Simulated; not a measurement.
A 6-atom cell of YOF (P4/nmm) from a materials database, relaxed with r2SCAN. The symmetry is P4/nmm (No. 129, tetragonal); conventional cell a = 3.833 Å, c = 5.450 Å, 13.35 Å³ an atom. Y has 4 O at 2.24 Å and 4 F at 2.48 Å; O has 4 Y at 2.24 Å; F has 4 Y at 2.48 Å.

The axes x, y and z are those of this cell:
```yaml
crystal:
  lattice:
    - [3.83313, 0.00000, 0.00000]
    - [0.00000, 3.83313, 0.00000]
    - [0.00000, 0.00000, 5.45014]
  atoms:
    - { symbol: Y, position: [0.50000, 0.00000, 0.71133] }
    - { symbol: Y, position: [0.00000, 0.50000, 0.28867] }
    - { symbol: O, position: [0.00000, 0.00000, 0.50000] }
    - { symbol: O, position: [0.50000, 0.50000, 0.50000] }
    - { symbol: F, position: [0.50000, 0.50000, 0.00000] }
    - { symbol: F, position: [0.00000, 0.00000, 0.00000] }
```

Unstrained: PBE gives an indirect gap of 5.115 eV, from k = (0.245, 0.245, -1/2) to Γ; the least direct gap is 5.358 eV at Γ. With r2SCAN the valence top lies at k = (0.245, 0.245, -1/2) and the conduction bottom at Γ, 5.591 eV higher; the smallest vertical gap, at Γ, is 5.836 eV. The HSE06 gap is indirect, 6.638 eV (k = (0.245, 0.245, -1/2) to Γ), below the direct gap of 6.887 eV at Γ. Meshes: PBE 6×6×6, r2SCAN 6×6×6, HSE06 4×4×4. Strains are changes of length per length. After each strain the atoms were relaxed again with r2SCAN within the symmetry that the strain leaves, so tilts or polar shifts that break it weren't tested; points keep the names that they have in the unstrained zone. The values are computed, spin-unpolarised, and not measurements.

(1) Apply uniaxial -4.86 % along x, other directions held. How far does the gap move, against the unstrained cell?

(2) Estimate what biaxial -0.52 % in x and y, z held does to the gap.

(3) For epitaxial -2.08 % in the xy plane, how far does the free direction move, and what happens to the gap?

Answers

(1) PBE: the gap goes from 5.115 to 5.318 eV (+0.203 eV); the edges go from (0.245, 0.245, -1/2) → Γ to (0.240, 0.232, -1/2) → M. r2SCAN: the gap goes from 5.591 to 5.755 eV (+0.164 eV); the edges go from (0.245, 0.245, -1/2) → Γ to (0.240, 0.232, -1/2) → M. HSE06: the gap goes from 6.638 to 6.878 eV (+0.240 eV); the edges go from (0.245, 0.245, -1/2) → Γ to (0.240, 0.232, -1/2) → Γ. The r2SCAN energy rises by 23.1 meV an atom.

(2) PBE: the gap goes from 5.115 to 5.160 eV (+0.045 eV). r2SCAN: the gap goes from 5.591 to 5.637 eV (+0.046 eV). HSE06: the gap goes from 6.638 to 6.685 eV (+0.047 eV). The r2SCAN energy rises by 0.8 meV an atom.

(3) The normal strain at zero normal stress is +1.11 %, 0.53 of the in-plane strain with the sign turned. PBE: the gap goes from 5.115 to 5.223 eV (+0.108 eV); the edges go from (0.245, 0.245, -1/2) → Γ to (0.245, 0.245, -1/2) → (0.336, 0.336, -1/2). r2SCAN: the gap goes from 5.591 to 5.654 eV (+0.063 eV); the edges go from (0.245, 0.245, -1/2) → Γ to (0.245, 0.245, -1/2) → M.

Where an edge lies off the special points, it is a point of the mesh or the k point where a search put PBE's edge or least direct gap, reused for the other functionals, whose own edges may lie a little apart.

Coordinates of k points refer to the reciprocal vectors of the primitive cell of the runs.

The meshes of the hybrids are coarse, so their gaps aren't converged to the digits shown.

Wall-clock times with 6 atoms in the input: PBE single point (4 runs), 1.6 to 2.4 s each; r2SCAN single point (4 runs), 3.5 to 5.7 s each; HSE06 single point (3 runs), 34 to 39 s each. They ran on 4 threads of Arm Neoverse V2. Launch command: `dft run input.yaml --threads 4 --pin off --max-ram 4608MiB --backend cpu --events-out ev --progress --plain --runs-dir out`. This isn't a like-for-like benchmark. The hosts were shared with other jobs. The program was a development build.
